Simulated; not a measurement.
## Rb3HSe2O8, one structure, two calculations

Cell: an entry of the Crystallography Open Database (COD) whose atoms were relaxed with PBE, the cell held.

Space group C2/c (No. 15); a = 15.3206, b = 6.0490, c = 10.4019 Å, β = 102.83°.

```
site  Wyckoff  site symmetry       x       y       z
 Rb1       4e              2  0.5000  0.7431  0.7500
 Rb3       8f              1  0.6927  0.7656  0.1513
   H       4a             -1  0.0000  0.0000  0.5000
  Se       8f              1  0.6171  0.2731  0.9628
 O13       8f              1  0.1585  0.9887  0.8989
 O17       8f              1  0.5039  0.3264  0.9413
 O21       8f              1  0.6557  0.2562  0.1241
 O25       8f              1  0.6289  0.0406  0.8860
```

One atom of each set is listed; the run and its k-mesh use a cell of 28 atoms with edges of 8.24, 8.24, 10.40 Å.

First run. Level of theory: DFT, PBE, plane waves and PAW, scalar-relativistic, 420 eV cutoff, Γ-centred 4×4×2 k-points, Fermi–Dirac smearing 0.02 eV.

```csv
site,V_zz (10²¹ V/m²),η
Rb1,-4.18,0.14
Rb3,1.62,0.21
H,-0.37,0.67
Se,6.15,0.06
O13,17.29,0.03
O17,15.02,0.55
O21,17.28,0.03
O25,17.61,0.03
```

Second run. The same atoms and settings, except that the functional is r2SCAN and the cutoff is 500 eV.

**Question.** Given the first result, estimate the second.

**Answer.** 

| site | V_zz | η | change of V_zz |
| --- | --- | --- | --- |
| Rb1 | -4.55 | 0.15 | -0.37 |
| Rb3 | 1.69 | 0.18 | +0.07 |
| H | -0.30 | 0.15 | +0.07 |
| Se | 6.90 | 0.07 | +0.75 |
| O13 | 17.92 | 0.02 | +0.63 |
| O17 | 15.56 | 0.55 | +0.54 |
| O21 | 17.93 | 0.02 | +0.65 |
| O25 | 18.24 | 0.04 | +0.63 |

The largest change of V_zz is on Se, from 6.15 to 6.90. In per cent, |V_zz| changes by +4 to +9 on Rb, +12 on Se, +4 on O (all sites that start above 0.5). Where |V_zz| stays above 0.1, η moves most on H, from 0.67 to 0.15.

Without spin–orbit coupling (the program notes it for Rb) the gradients can shift by some per cent, and by up to a factor of two, as the program warns.
For the second run: The largest force is 0.8 eV/Å, so the atoms aren't at the calculated equilibrium and relaxing them would move these values.

Run times: of two timed runs behind this (inputs of 28 atoms), the shorter took 3.3 min of wall time and the longer 4.8 min, on one thread of Arm Neoverse V2. Launch command: `dft run input.yaml --threads 1 --pin off --max-ram 3072MiB --backend cpu --events-out ev --progress --plain --runs-dir out`. The hosts were shared, so the times are rough. The program was a development build.
